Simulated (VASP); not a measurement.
The system is CuPd.

```
Pd Cu
1.0
     1.35458    0.78207    4.21895
    -1.35458    0.78207    4.21895
     0.00000   -1.56413    4.21895
Pd Cu
1 1
Cartesian
  0.0000 0.0000 6.3284
  0.0000 0.0000 0.0000
```

The cell comes from a database or a generator and needn't be the stable form of this composition.

```yaml
Program: VASP 6.6.1
Task: relaxation of cell and atoms
Functional: PBEsol
Potentials_or_basis: VASP PAW PBE potentials, release 64 (Pd, Cu)
Cutoff: 600 eV
k_mesh: 10 × 10 × 10
Occupations: fermi-dirac, width 0.05 eV
Spin: no spin polarisation
```

At the start: pressure -3.8 GPa; volume 13.41 Å³/atom.

**Question.** How do energy, volume and symmetry change on relaxing?

**Answer.** Over 6 steps the energy falls by 3.8 meV/atom and the volume is 13.13 Å³/atom (-2.1 %); space group R-3m (No. 166, to 0.05 Å).

The path:
| step | energy change (eV) | largest force (eV/Å) | pressure (GPa) | volume (Å³) |
| --- | --- | --- | --- | --- |
| 1 | 0.0000 | 0.0000 | -3.82 | 26.82 |
| 2 | 0.0027 | 0.0000 | 4.99 | 25.59 |
| 3 | -0.0070 | 0.0000 | 0.07 | 26.25 |
| 4 | -0.0070 | 0.0000 | 0.15 | 26.24 |
| 5 | -0.0076 | 0.0000 | 0.08 | 26.25 |
| 6 | -0.0077 | 0.0000 | -0.01 | 26.25 |

Final structure:
```xyz
2
Lattice="1.3394 0.7733 4.2239 -1.3394 0.7733 4.2239 0.0000 -1.5466 4.2239" Properties=species:S:1:pos:R:3 pbc="T T T"
Pd    0.0000    0.0000    6.3359
Cu    0.0000    0.0000    0.0000
```

Caveat: the PAW data sets were made with another functional, which shifts forces and pressure a little.

The PBEsol cell relaxation behind this (2 atoms in its input) took 2.3 min of wall time on one MPI rank of Intel Xeon 6975P-C (Granite Rapids). Launch command: `mpirun -np 1 vasp_std > vasp.out`. The host was shared with other jobs, which can slow a run.
